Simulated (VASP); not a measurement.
# Si2N3 (P1) in VASP: a series of runs, part 2 of 3

VASP 6.6.1. Earlier steps stand in the parts before.

**3. Density of states, PBE (atom 10 moved 0.06 Å)**

Contents of POSCAR:

```
Si2N3
1.0
    4.6194980000     -2.7666430000      0.0000000000
    4.6194980000      2.7666430000      0.0000000000
    0.0000000000      0.0000000000      4.9468120000
Si N
4 6
Direct
    0.3298513600      0.0239555500      0.5071281500
    0.9752753600      0.6693795500      0.5071281500
    0.6683733600      0.9762815500      0.0071281500
    0.0229493600      0.3308575500      0.0071281500
    0.3415383600      0.1039345500      0.1671881500
    0.8952963600      0.6576925500      0.1671881500
    0.6566863600      0.8963025500      0.6671881500
    0.1029283600      0.3425445500      0.6671881500
    0.7763963600      0.2228345500      0.0253631500
    0.2307047800      0.7762170700      0.5173716700
```

Contents of INCAR.step1:

```
SYSTEM = Si2N3
PREC     = Accurate       ! precision mode
ENCUT    = 520            ! plane-wave cutoff, eV
EDIFF    = 1E-6           ! SCF threshold, eV
ISMEAR   = 0              ! smearing method
SIGMA    = 0.02           ! smearing width, eV
LREAL    = .False.        ! projectors in reciprocal space
LASPH    = .True.         ! aspherical terms in the spheres
NELM     = 80             ! most SCF steps
ALGO     = Normal         ! electronic algorithm
ISIF     = 2              ! what is computed and relaxed
LWAVE    = .False.        ! write WAVECAR
LCHARG   = .True.         ! write CHGCAR
GGA      = PE             ! functional
```

Contents of KPOINTS.step1:

```
regular mesh
0
Gamma
  5 5 5
  0 0 0
```

Contents of INCAR.step2:

```
SYSTEM = Si2N3
PREC     = Accurate       ! precision mode
ENCUT    = 520            ! plane-wave cutoff, eV
EDIFF    = 1E-6           ! SCF threshold, eV
ISMEAR   = -5             ! smearing method
SIGMA    = 0.02           ! smearing width, eV
LREAL    = .False.        ! projectors in reciprocal space
LASPH    = .True.         ! aspherical terms in the spheres
NELM     = 80             ! most SCF steps
ALGO     = Normal         ! electronic algorithm
ISIF     = 2              ! what is computed and relaxed
LWAVE    = .False.        ! write WAVECAR
LCHARG   = .False.        ! write CHGCAR
GGA      = PE             ! functional
LORBIT   = 11             ! projections on sites
NEDOS    = 2001           ! points of the DOS
ICHARG   = 11             ! starting density
```

Contents of KPOINTS.step2:

```
regular mesh
0
Gamma
  8 8 8
  0 0 0
```

Potentials or basis: VASP PAW PBE potentials, release 64 (Si, N).

Launch:

```
$ cat potpaw_PBE.64/Si/POTCAR potpaw_PBE.64/N/POTCAR > POTCAR
$ cp INCAR.step1 INCAR
$ cp KPOINTS.step1 KPOINTS
$ mpirun -np 1 vasp_std > vasp.out
$ cp INCAR.step2 INCAR
$ cp KPOINTS.step2 KPOINTS
$ mpirun -np 1 vasp_std > vasp.out
```

OUTCAR:

```text
SYSTEM = Si2N3
   PREC = Accurate
   ENCUT = 520
   EDIFF = 1E-6
   ISMEAR = -5
   LREAL = .False.
   LASPH = .True.
   NELM = 80
   ISIF = 2
   GGA = PE
   LORBIT = 11
   ICHARG = 11

 ion  position               nearest neighbor table
   1  0.330  0.024  0.507-  10 1.66   5 1.74   7 1.75   8 1.76   4 3.00   4 3.00   3 3.01   3 3.01
                             2 3.08   2 3.08
   2  0.975  0.669  0.507-  10 1.72   6 1.74   8 1.75   7 1.76   3 3.00   3 3.00   4 3.01   4 3.01
                             1 3.08   1 3.08
   3  0.668  0.976  0.007-   9 1.68   7 1.74   5 1.75   6 1.76   2 3.00   2 3.00   1 3.01   1 3.01
                             4 3.08   4 3.08
   4  0.023  0.331  0.007-   9 1.68   8 1.74   6 1.75   5 1.76   1 3.00   1 3.00   2 3.01   2 3.01
                             3 3.08   3 3.08
   5  0.342  0.104  0.167-   1 1.74   3 1.75   4 1.76
   6  0.895  0.658  0.167-   2 1.74   4 1.75   3 1.76
   7  0.657  0.896  0.667-   3 1.74   1 1.75   2 1.76
   8  0.103  0.343  0.667-   4 1.74   2 1.75   1 1.76
   9  0.776  0.223  0.025-   4 1.68   3 1.68
  10  0.231  0.776  0.517-   1 1.66   2 1.72

  LATTYP: Found a base centered orthorhombic cell.
 ALAT       =     5.5332860000
 B/A-ratio  =     1.6697123554
 C/A-ratio  =     0.8940098162

  Lattice vectors:

 A1 = (  -4.6194980000,  -2.7666430000,   0.0000000000)
 A2 = (   4.6194980000,  -2.7666430000,   0.0000000000)
 A3 = (   0.0000000000,   0.0000000000,   4.9468120000)

Analysis of symmetry for initial positions (statically):
=====================================================================
 Subroutine PRICEL returns:
 Original cell was already a primitive cell.

 Routine SETGRP: Setting up the symmetry group for a
 base centered orthorhombic supercell.

 Subroutine GETGRP returns: Found  1 space group operations
 (whereof  1 operations were pure point group operations)
 out of a pool of  8 trial point group operations.

The static configuration has the point symmetry C_1 .

Analysis of symmetry for dynamics (positions and initial velocities):
[... 174 lines left out ...]

  energy without entropy =      -77.93734528  energy(sigma->0) =      -77.93734528

 E-fermi :   3.6982     XC(G=0):  -9.6056

 val. band max:        3.7084490161   @ k =   0.2500   0.2500   0.2500
 cond. band min:       3.6758911004   @ k =  -0.1250   0.5000   0.5000
 fundamental gap:     -0.0325579156
 Fermi energy:         3.6981763200

 k-point     1 :       0.0000    0.0000    0.0000
  band No.  band energies     occupation
      1     -13.7207      2.00000
      2     -11.1584      2.00000
      3     -11.1444      2.00000
      4     -10.9344      2.00000
      5      -9.9451      2.00000
      6      -9.5555      2.00000
[... 757 lines left out ...]
     28      10.7256      0.00000
     29      11.0281      0.00000

 [... further k-points ...]

------------------------ aborting loop because EDIFF is reached ----------------------------------------

  FORCE on cell =-STRESS in cart. coord.  units (eV):
  Direction    XX          YY          ZZ          XY          YZ          ZX
  --------------------------------------------------------------------------------------
  -------------------------------------------------------------------------------------
  Total       -3.0050394      0.0350992      0.6637177      0.7529952     -0.1105167     -0.0571451
  in kB      -38.0765369      0.4447378      8.4098967      9.5411231     -1.4003455     -0.7240798
  external PRESSURE =      -9.7406341 kB  Pullay stress =       0.0000000 kB

 VOLUME and BASIS-vectors are now :
 -----------------------------------------------------------------------------
  energy-cutoff  :      520.00
  volume of cell :      126.45
      direct lattice vectors                 reciprocal lattice vectors
     4.619498000 -2.766643000  0.000000000     0.108236869 -0.180724438  0.000000000
     4.619498000  2.766643000  0.000000000     0.108236869  0.180724438  0.000000000
     0.000000000  0.000000000  4.946812000     0.000000000  0.000000000  0.202150395

 POSITION                                       TOTAL-FORCE (eV/Angst)
 -----------------------------------------------------------------------------------
      1.63441     -0.84630      2.50867         0.217219      0.027804     -0.025549
      7.59748     -0.84630      2.50867         1.240710     -0.403103      0.034615
      7.59748      0.85187      0.03526         0.639819      0.187509      0.055680
      1.63441      0.85187      0.03526        -0.626105      0.178000      0.011651
      2.05786     -0.65736      0.82705         0.193687      0.005784     -0.107275
      7.17403     -0.65736      0.82705        -0.089129     -0.029300     -0.038605
      7.17403      0.66293      3.30045        -0.000549     -0.043705     -0.024952
      2.05786      0.66293      3.30045         0.235140      0.085780     -0.065660
      4.61595     -1.53151      0.12547        -0.023934     -0.270264      0.036330
      4.65147      1.50924      2.55934        -1.786858      0.261495      0.123765
 -----------------------------------------------------------------------------------
    total drift:                                0.001269     -0.000959     -0.001005

  FREE ENERGIE OF THE ION-ELECTRON SYSTEM (eV)
  ---------------------------------------------------
  free  energy   TOTEN  =       -77.9373452830 eV

  energy  without entropy=      -77.9373452830  energy(sigma->0) =      -77.93734528

 total charge

# of ion       s       p       d       tot
------------------------------------------
    1        0.674   0.990   0.000   1.665
    2        0.667   0.958   0.000   1.625
    3        0.670   0.976   0.000   1.646
    4        0.670   0.976   0.000   1.646
    5        1.231   2.674   0.000   3.905
    6        1.230   2.674   0.000   3.904
    7        1.230   2.676   0.000   3.907
    8        1.229   2.680   0.000   3.909
    9        1.254   2.539   0.000   3.792
   10        1.256   2.525   0.000   3.781
--------------------------------------------------
tot         10.112  19.668   0.000  29.780
```

OUTCAR.step1:

```text
SYSTEM = Si2N3
   PREC = Accurate
   ENCUT = 520
   EDIFF = 1E-6
   ISMEAR = 0
   LREAL = .False.
[... 1028 lines left out ...]
      2.05786      0.66293      3.30045         0.219739      0.066256     -0.052697
      4.61595     -1.53151      0.12547        -0.030033     -0.268354      0.020351
      4.65147      1.50924      2.55934        -1.786200      0.294981      0.138296
 -----------------------------------------------------------------------------------
    total drift:                                0.000123      0.000101     -0.000102

  FREE ENERGIE OF THE ION-ELECTRON SYSTEM (eV)
  ---------------------------------------------------
  free  energy   TOTEN  =       -77.9423652302 eV

  energy  without entropy=      -77.9412051517  energy(sigma->0) =      -77.94178519
```

OSZICAR.step1:

```text
N       E                     dE             d eps       ncg     rms          rms(c)
DAV:   1     0.236714213614E+03    0.23671E+03   -0.22689E+04  3654   0.143E+03
DAV:   2    -0.684547173508E+02   -0.30517E+03   -0.29901E+03  4925   0.300E+02
DAV:   3    -0.873063556246E+02   -0.18852E+02   -0.18715E+02  4279   0.827E+01
[... 12 lines left out ...]
DAV:  16    -0.779423766286E+02    0.16861E-04   -0.11074E-03  5420   0.729E-02    0.506E-02
DAV:  17    -0.779423630047E+02    0.13624E-04   -0.15658E-04  4860   0.358E-02    0.631E-03
DAV:  18    -0.779423659842E+02   -0.29795E-05   -0.11219E-05  4100   0.152E-02    0.124E-02
DAV:  19    -0.779423650480E+02    0.93626E-06   -0.18360E-05  2772   0.996E-03    0.393E-03
DAV:  20    -0.779423652302E+02   -0.18219E-06   -0.72030E-07  2722   0.501E-03
   1 F= -.77942365E+02 E0= -.77941785E+02  d E =-.116008E-02
```

It took 11 min on 1 thread of Intel Xeon Platinum 8488C (Sapphire Rapids), shared host; peak memory 0.74 GiB.

Results:

- Valence electrons inside the program's atomic spheres: Si 1.67, 1.62, 1.65; N 3.90, 3.91, 3.79, 3.78

States per cell in windows of 0.5 eV (zero at the Fermi level; states under -8 eV left out):
```
from (eV)  total  N10_p  N9_p  N5_p  N7_p  N8_p  N6_p
     -8.0   1.54   0.04  0.04  0.11  0.11  0.11  0.11
     -7.5   0.66   0.01  0.01  0.05  0.05  0.05  0.05
     -7.0   1.18   0.03  0.03  0.09  0.09  0.09  0.09
     -6.5   1.48   0.05  0.06  0.11  0.12  0.12  0.11
     -6.0   1.59   0.07  0.07  0.13  0.12  0.12  0.12
     -5.5   2.26   0.10  0.10  0.19  0.19  0.19  0.19
     -5.0   2.01   0.11  0.11  0.17  0.17  0.17  0.17
     -4.5   3.11   0.18  0.20  0.28  0.27  0.27  0.27
     -4.0   2.20   0.11  0.10  0.23  0.23  0.23  0.23
     -3.5   1.26   0.04  0.03  0.15  0.15  0.15  0.15
     -3.0   1.42   0.07  0.07  0.13  0.13  0.12  0.12
     -2.5   2.08   0.14  0.14  0.19  0.18  0.18  0.18
     -2.0   2.92   0.17  0.17  0.30  0.30  0.30  0.31
     -1.5   1.62   0.13  0.13  0.15  0.14  0.15  0.15
     -1.0   3.19   0.62  0.57  0.12  0.12  0.13  0.13
     -0.5   2.53   0.49  0.55  0.10  0.09  0.10  0.09
      0.0   2.18   0.39  0.38  0.14  0.13  0.12  0.14
      0.5   0.04   0.01  0.01  0.00  0.00  0.00  0.00
      1.0   0.00   0.00  0.00  0.00  0.00  0.00  0.00
      1.5   0.00   0.00  0.00  0.00  0.00  0.00  0.00
      2.0   0.00   0.00  0.00  0.00  0.00  0.00  0.00
      2.5   0.00   0.00  0.00  0.00  0.00  0.00  0.00
      3.0   0.00   0.00  0.00  0.00  0.00  0.00  0.00
      3.5   0.00   0.00  0.00  0.00  0.00  0.00  0.00
      4.0   0.00   0.00  0.00  0.00  0.00  0.00  0.00
      4.5   0.00   0.00  0.00  0.00  0.00  0.00  0.00
      5.0   0.08   0.00  0.00  0.00  0.00  0.00  0.00
      5.5   1.72   0.02  0.01  0.01  0.01  0.01  0.01
      6.0   2.56   0.05  0.04  0.03  0.03  0.03  0.03
      6.5   2.37   0.05  0.06  0.04  0.04  0.03  0.04
      7.0   2.03   0.03  0.04  0.03  0.03  0.03  0.03
      7.5   1.20   0.02  0.02  0.03  0.03  0.03  0.03
```

Caveat: tetrahedron occupations give inexact forces and stress in metals.

(Part 2 of 3 ends here.)
